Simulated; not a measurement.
The cell is COD entry 1523130, as deposited and not checked against the literature; nothing was relaxed.

LiPb: DFT, PBEsol, all-electron LAPW, scalar-relativistic.

Command: `dft run input.yaml --threads 1 --pin off --max-ram 3072MiB --backend cpu --events-out ev --progress --plain --runs-dir out` The run took 19 s on 1 thread of Arm Neoverse V2, with other jobs on the host, peak memory 0.39 GiB.

```yaml
crystal:
  lattice:
    - [2.4935002839, 1.4396230601, 2.06267]
    - [-2.4935002839, 1.4396230601, 2.06267]
    - [0.0, -2.8792461203, 2.06267]
  atoms:
    - { symbol: Li, position: [0.5, 0.5, 0.5] }
    - { symbol: Pb, position: [0.0, 0.0, 0.0] }
kpoints:
  mp_grid: { grid: [10, 10, 10] }
  band_path:
    path:
      - [0.0, 0.0, 0.0]
      - [0.5, 0.5, 0.5]
      - [0.5085850785, 0.4914149215, 0.5]
      - [0.5, -0.4914149215, 0.4914149215]
      - [0.5, 0.0, 0.0]
      - [0.0, 0.0, 0.0]
      - [0.4957074608, -0.4957074608, 0.0]
      - [0.5042925392, 0.0, 0.4957074608]
      - [0.5, 0.0, 0.5]
    npoints: 14
scf:
  occupations: { method: fermi_dirac, width: 0.03 }
hamiltonian:
  xc: pbesol
  pseudopotentials: { kind: all_electron, lapw: { basis_error: 0.001 } }
output:
  forces: true
  stress: true
  eigenvalues: true
  populations: true
  dos: { projected: true, de: 0.2, e_range: [-14, 8] }
```

Output:

```
Li: projections on atomic orbitals take those of the free atom 1s2 2s1, of charge +0.00 (hamiltonian.pseudopotentials.projection_atoms)
Pb: projections on atomic orbitals take those of the free atom 1s2 2s2 2p6 3s2 3p6 3d10 4s2 4p6 4d10 4f14 5s2 5p6 5d10 6s2 6p2, of charge +0.00 (hamiltonian.pseudopotentials.projection_atoms)
LAPW: plane waves up to 6.265 Å⁻¹, error target 1.0e-3 eV per atom; small_component_spin mean_spin; Li in spheres of 1.287 Å, 3 of its electrons in bands, Dirac shells []; Pb in spheres of 1.771 Å, 36 of its electrons in bands, Dirac shells []
Engine: dft
Pseudopotentials: kind: all_electron
Pseudopotential: Li, LAPW, valence charge 3, Koelling and Harmon's equation, gaussian nucleus
Pseudopotential: Pb, LAPW, valence charge 36, Koelling and Harmon's equation, gaussian nucleus
Functional definition: PBEsol
  exchange = pbesol_x
  correlation = pbesol_c
Crystal: 2 atoms, lattice volume = 44.426 Å³
Basis set: ecut = 149.5601712865117 eV, 179 PW (Γ), exchange–correlation at level 2
Bands: 24, of which v1, the nominal top of the filled ones, is band 20 counted from 1 (19 counted from 0)
Symmetry: 12 space group operations
Space group: R-3m (ITA 166), of the structure as read, at distance tolerance 3.5e-5 Å
k-points: 116 of 1000
Non-local potential: Li, projectors of the file, none
Non-local potential: Pb, projectors of the file, none
Initial density: superposition of atomic densities (chi_scale 0.1, normalization cell, long waves kept (reshape's long-wave potential 0.00 eV rms))
Initial wavefunctions: plane waves of lowest kinetic energy (no species holds an atomic orbital)
Functional: x = pbesol(κ = 0.804, μ = 0.12345679012345678), c = pbesol(β = 0.046)
iter 1 solved again at ethr=1.17e-5 eV; its pass at ethr=1.00e-1 eV (dr2=4.57e-3 eV) is discarded
SCF iter   1: F=—  HF=-568118.810210 eV  |F-HF|=—  |Δ(HF+E_count)|=         —  Δρ=3.48e-3  dr2=4.57e-3  ethr=1.17e-5  ⟨swp⟩=3.7  Hψ=18846  notcnv=0
preconditioner: auto → Kerker (q_TF=auto, 2.670 Å⁻¹)  [metal: Δε(μ)=0.048 eV  Ē_g=17.312 eV  σ=0.030 eV  W_gap=0.38  n_scr=18 (ndim 8)  ℏωp=21.6 eV  f_vac=0.000  D(μ)=0.57/eV (n_scr^D=0)]
SCF iter   2: F=—  HF=-568118.756134 eV  |F-HF|=—  |Δ(HF+E_count)|=   5.41e-2  Δρ=1.70e-3  dr2=1.19e-3  ethr=1.17e-5  ⟨swp⟩=3.0  Hψ=8825  notcnv=0
SCF iter   3: F=—  HF=-568118.753345 eV  |F-HF|=—  |Δ(HF+E_count)|=   2.79e-3  Δρ=1.19e-3  dr2=6.90e-4  ethr=3.05e-6  ⟨swp⟩=2.0  Hψ=8071  notcnv=0
SCF iter   4: F=—  HF=-568118.753099 eV  |F-HF|=—  |Δ(HF+E_count)|=   2.46e-4  Δρ=7.02e-4  dr2=3.14e-4  ethr=1.77e-6  ⟨swp⟩=2.0  Hψ=8071  notcnv=0
SCF iter   5: F=—  HF=-568118.753091 eV  |F-HF|=—  |Δ(HF+E_count)|=   7.82e-6  Δρ=3.18e-4  dr2=7.71e-5  ethr=8.05e-7  ⟨swp⟩=2.0  Hψ=8071  notcnv=0
iter 6 solved again at ethr=6.40e-9 eV; its pass at ethr=1.98e-7 eV (dr2=2.49e-6 eV) is discarded
SCF iter   6: F=—  HF=-568118.753081 eV  |F-HF|=—  |Δ(HF+E_count)|=   9.74e-6  Δρ=5.71e-5  dr2=2.50e-6  ethr=6.40e-9  ⟨swp⟩=2.0  Hψ=13706  notcnv=0
SCF iter   7: F=—  HF=-568118.753081 eV  |F-HF|=—  |Δ(HF+E_count)|=   3.17e-7  Δρ=2.28e-5  dr2=4.11e-7  ethr=6.40e-9  ⟨swp⟩=2.0  Hψ=8071  notcnv=0
SCF iter   8: F=-568118.753081 eV  HF=-568118.753081 eV  |F-HF|=8.85e-9  |Δ(HF+E_count)|=   3.18e-8  Δρ=6.02e-6  dr2=3.36e-8  ethr=1.05e-9  ⟨swp⟩=2.0  Hψ=8071  notcnv=0
SCF 1 converged in 8 iterations: F = -568118.753081 eV  dr2 = 3.36e-8
NSCF: frozen V_eff on 113 k-points
SCF converged after 8 iterations
Free energy (F): -568118.753081 eV
Harris-Foulkes:  -568118.753081 eV  (|F-HF|=8.85e-9)
Internal energy: -568118.751342 eV  (E = F + TS)
E sigma→0 (E₀):  -568118.752212 eV
Entropy (-TS):   -0.001739 eV (-0.869 meV/atom)
Fermi energy:    11.176561 eV
--- Per-component energies (eV) ---
  E_band       = -2407.010740
  E_kinetic    = 654932.312820
  E_xc         = -10477.301755
  E_electrostatic = -1212573.762407  (all electrons and nuclei)
  E_smearing   = -0.001739  (= −TS)
  E_closure    = 0.000000  (closes the sum)
  E_atoms      = -568112.211344  (free atoms, spherical and without spin; not in F)
  Σ components = -568118.753081   (vs F -568118.753081, Δ=0.00e0)
  Basis errors (estimates in eV, not in F): energy 1.6e-4 per atom: plane waves 1.2e-4 (8.4e-5 summed), levels above the bands 1.6e-93, relativity 8.2e-9, radial functions 4.3e-5, core shells 6.7e-10; eigenvalues (radial functions only) 3.4e-6; not estimated: angular momenta, meshes, grids; target (lapw.basis_error) 1.0e-3; muffin-tin radii Li 1.287 Å, Pb 1.771 Å
--- Forces (eV/Å), atoms counted from 1 ---
  atom   1  Li     0.00000000     0.00000000    -0.00000000
  atom   2  Pb     0.00000000     0.00000000    -0.00000000
  max |Σ_I F_I| component: 4.21e-32 eV/Å
--- Stress (GPa, compression-positive) ---
       -0.900413       0.000000       0.000000
        0.000000      -0.900413       0.000000
        0.000000       0.000000      -1.229838
  P = ⅓ Tr σ = -1.0102 GPa (-10.102 kbar)
--- Band table (eV; the first three rows and the last of 116) ---
  k-point 0: bands = ["-128.1595", "-117.2179", "-117.2165", "-117.2165", "-117.2146", "-117.2146", "-117.2143", "-117.2137", "-69.9380", "-69.9347", "-69.9347", "-34.8064", "-5.6019", "-5.6019", "-5.3580", "-5.3580", "-5.3576", "0.7443", "13.4714", "13.4714", "13.5625", "16.6509", "17.6662", "17.6662"]
  k-point 1: bands = ["-128.1595", "-117.2179", "-117.2165", "-117.2165", "-117.2146", "-117.2146", "-117.2143", "-117.2137", "-69.9380", "-69.9348", "-69.9347", "-34.8063", "-5.6005", "-5.5810", "-5.3654", "-5.3651", "-5.3572", "0.8430", "12.4188", "13.6083", "13.6696", "16.8602", "17.7517", "18.7429"]
  k-point 2: bands = ["-128.1595", "-117.2179", "-117.2165", "-117.2165", "-117.2146", "-117.2146", "-117.2143", "-117.2137", "-69.9381", "-69.9350", "-69.9347", "-34.8060", "-5.5969", "-5.5267", "-5.3848", "-5.3844", "-5.3555", "1.1306", "10.6307", "14.0082", "14.0668", "16.9636", "18.0080", "20.9553"]
  k-point 115: bands = ["-128.1595", "-117.2179", "-117.2165", "-117.2165", "-117.2146", "-117.2146", "-117.2143", "-117.2137", "-69.9392", "-69.9359", "-69.9359", "-34.8028", "-5.5270", "-5.5254", "-5.5254", "-5.2307", "-5.2307", "5.4726", "10.5684", "10.6744", "10.6744", "13.6790", "13.7831", "13.7831"]
--- Löwdin populations: 2 sites ---
  site symbol       q [e]
     0     Li      2.3312
     1     Pb     82.5958
  spilling = 0.000860 (of n_electrons = 85.000000)
```

populations.tsv:

```
# site	symbol	l	j	q
# orbitals = lowdin
# n_electrons = 85.000000
# spilling = 0.000860
# projection_atom_Li: 1s2 2s1
# projection_atom_Pb: 1s2 2s2 2p6 3s2 3p6 3d10 4s2 4p6 4d10 4f14 5s2 5p6 5d10 6s2 6p2
0	Li	0_1S	-	1.986958
0	Li	0_2S	-	0.344207
1	Pb	0_1S	-	2.000000
1	Pb	0_2S	-	1.999994
1	Pb	0_3S	-	1.999926
1	Pb	0_4S	-	1.999307
1	Pb	0_5S	-	1.992237
1	Pb	0_6S	-	1.765933
1	Pb	1_2P	-	6.000000
1	Pb	1_3P	-	5.999999
1	Pb	1_4P	-	5.999939
1	Pb	1_5P	-	5.995561
1	Pb	1_6P	-	2.852778
1	Pb	2_3D	-	10.000000
1	Pb	2_4D	-	9.999996
1	Pb	2_5D	-	9.990100
1	Pb	3_4F	-	13.999997
```
